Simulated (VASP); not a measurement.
# Settings for FeO: electron localisation function

FeO, Fm-3m (no. 225), 2 atoms in the cell. PBEsol, electron localisation function; PAW potentials Fe, O (PBE set). VASP 6.6.1.

Wanted: ELF at bond middles within 0.01; largest ELF outside the core and semicore shells within 0.02.

POSCAR:
```
FeO
1.0
    0.0000000000      2.1554000000      2.1554000000
    2.1554000000      0.0000000000      2.1554000000
    2.1554000000      2.1554000000      0.0000000000
Fe O
1 1
Direct
    0.0000000000      0.0000000000      0.0000000000
    0.5000000000      0.5000000000      0.5000000000
```

The series start from Cutoff ENCUT (eV): 500; k mesh: 8 × 8 × 8; PREC: Accurate; SCF threshold EDIFF (eV): 1e-6. Each series keeps the choices made before it, and each single choice may use up half of a tolerance.

## Cutoff ENCUT (eV)

| Cutoff ENCUT (eV) | ELF at bond middles, largest deviation | Largest ELF outside the core and semicore shells | SCF iterations | Time (s) |
|---|---|---|---|---|
| 300 | 0.034 | 0.824 | 15 | 11 |
| 400 | 0.002 | 0.824 | 15 | 12 |
| 500 | 0.000 | 0.826 | 15 | 11 |
| 700 (reference) | 0.000 | 0.827 | 15 | 28 |

## k mesh

| k mesh | ELF at bond middles, largest deviation | Largest ELF outside the core and semicore shells | SCF iterations | Time (s) |
|---|---|---|---|---|
| 4 × 4 × 4 | 0.001 | 0.824 | 15 | 6.2 |
| 6 × 6 × 6 | 0.000 | 0.824 | 15 | 7.7 |
| 8 × 8 × 8 | 0.000 | 0.824 | 15 | 12 |
| 11 × 11 × 11 (reference) | 0.000 | 0.824 | 15 | 18 |

## PREC

| PREC | ELF at bond middles, largest deviation | Largest ELF outside the core and semicore shells | SCF iterations | Time (s) |
|---|---|---|---|---|
| Normal | 0.000 | 0.830 | 15 | 4.0 |
| Accurate (reference) | 0.000 | 0.824 | 15 | 6.2 |

## SCF threshold EDIFF (eV)

| SCF threshold EDIFF (eV) | ELF at bond middles, largest deviation | Largest ELF outside the core and semicore shells | SCF iterations | Time (s) |
|---|---|---|---|---|
| 0.001 | 0.000 | 0.830 | 11 | 2.8 |
| 0.0001 | 0.000 | 0.830 | 12 | 3.7 |
| 1e-6 (reference) | 0.000 | 0.830 | 15 | 4.0 |

## Question

The rows run from the loosest to the tightest. For each series: choose the loosest value from which every tighter one stays within half of the tolerance.

## Answer

- Cutoff ENCUT (eV): 400
- k mesh: 4 × 4 × 4
- PREC: Normal
- SCF threshold EDIFF (eV): 0.001

## All choices together

| Input | ELF at bond middles, largest deviation | Largest ELF outside the core and semicore shells | Time (s) |
|---|---|---|---|
| program defaults, k points 0.5 per Å apart (naive) | 0.002 | 0.830 | 3.4 |
| chosen settings | 0.001 | 0.830 | 2.8 |
| reference settings throughout | 0.000 | 0.827 | 31 |

The tolerance is met.

Values of the reference run: ELF at bond middles: 0.1337.

## The input

INCAR:
```
PREC = Normal
ENCUT = 400
EDIFF = 0.001
ISMEAR = 0
SIGMA = 0.05
LASPH = T
LREAL = F
ALGO = Normal
NELM = 120
LWAVE = F
LCHARG = F
NBANDS = 18
GGA = PS
ISPIN = 2
MAGMOM = 3 0
LMAXMIX = 4
LELF = T
NPAR = 1
```

KPOINTS:
```
Automatic mesh
0
Gamma
  4 4 4
  0 0 0
```

Commands:
```
cat potpaw_PBE.64/Fe/POTCAR potpaw_PBE.64/O/POTCAR > POTCAR
mpirun -np 2 vasp_std > vasp.out
```

The naive input happens to agree within the tolerance here, in 3.4 s.

Limits: with spin, the values are those of spin up; midway between neighbours spin down has 0.368, 0.159, 0.162; the moments start parallel and no Hubbard U is used, which isn't the ground state of many such compounds.

The chosen input took VASP 6.6.1 2.8 s on 2 cores (Intel Xeon Platinum 8488C (Sapphire Rapids)), a shared host.

## An input that fails: ELF asked in a non-collinear run

It ends without the result that was asked for.

Changes against the starting input:
```
- NBANDS = 18
- ISPIN = 2
- MAGMOM = 3 0
+ MAGMOM = 6*0
+ LNONCOLLINEAR = True
- vasp_std
+ vasp_ncl
```
